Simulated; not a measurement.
## Two inputs for KAuCl4

Cell: a structure deposited in the COD.

Space group P2_1/c (No. 14); a = 8.6190, b = 6.3500, c = 12.1690 Å, β = 95.72°.

```
site  Wyckoff  site symmetry       x       y       z
   K       4e              1  0.7869  0.4533  0.3173
 Au5       2c             -1  0.0000  0.5000  0.0000
 Au7       2d             -1  0.5000  0.5000  0.0000
 Cl9       4e              1  0.8716  0.7950  0.0487
Cl13       4e              1  0.6679  0.2438  0.0691
Cl17       4e              1  0.5066  0.6539  0.1699
Cl21       4e              1  0.0970  0.4530  0.1802
```

One atom of each set is listed.

Reference run. Level of theory: DFT, PBE, plane waves and PAW, scalar-relativistic, 420 eV cutoff, Γ-centred 4×5×3 k-points, Fermi–Dirac smearing 0.02 eV.

Problem. The input is changed as follows: `scf.algorithm`: not typed → density_mixing; `basis.ecutwfc`: not typed → 22.0 Ry. What happens to V_zz (10²¹ V/m²) and η?

Solution. 

| site | V_zz reference | η reference | V_zz changed | η changed |
| --- | --- | --- | --- | --- |
| K | -0.75 | 0.42 | -0.75 | 0.42 |
| Au5 | -4.89 | 0.26 | -5.00 | 0.24 |
| Au7 | -2.61 | 0.31 | -2.76 | 0.28 |
| Cl9 | 28.7 | 0.04 | 28.8 | 0.04 |
| Cl13 | 28.5 | 0.05 | 28.6 | 0.05 |
| Cl17 | 29.1 | 0.07 | 29.1 | 0.07 |
| Cl21 | 28.2 | 0.07 | 28.2 | 0.07 |

The largest change of V_zz is on Au7, from -2.61 to -2.76. In per cent, |V_zz| changes by -1 on K, +2 to +6 on Au, 0 on Cl (all sites that start above 0.5). SCF iterations: 7 and 8. New warnings: cutoff below recommended. In the changed run the cutoff of 299 eV lies below the one recommended for these PAW files, so its values aren't converged ones.

On the reference run: The largest force is 0.5 eV/Å, so the atoms aren't at the calculated equilibrium and relaxing them would move these values. Spin–orbit coupling is left out, which by the program's warning shifts gradients at and beside heavy atoms such as Au by some per cent, and by up to a factor of two.

Timing: of two timed runs behind this (inputs of 24 atoms), the shorter took 1.7 min of wall time and the longer 3.1 min, on one thread of Arm Neoverse V2. Launch command: `dft run input.yaml --threads 1 --pin off --max-ram 3072MiB --backend cpu --events-out ev --progress --plain --runs-dir out`. The hosts were shared, so the times are rough. The program was a development build.
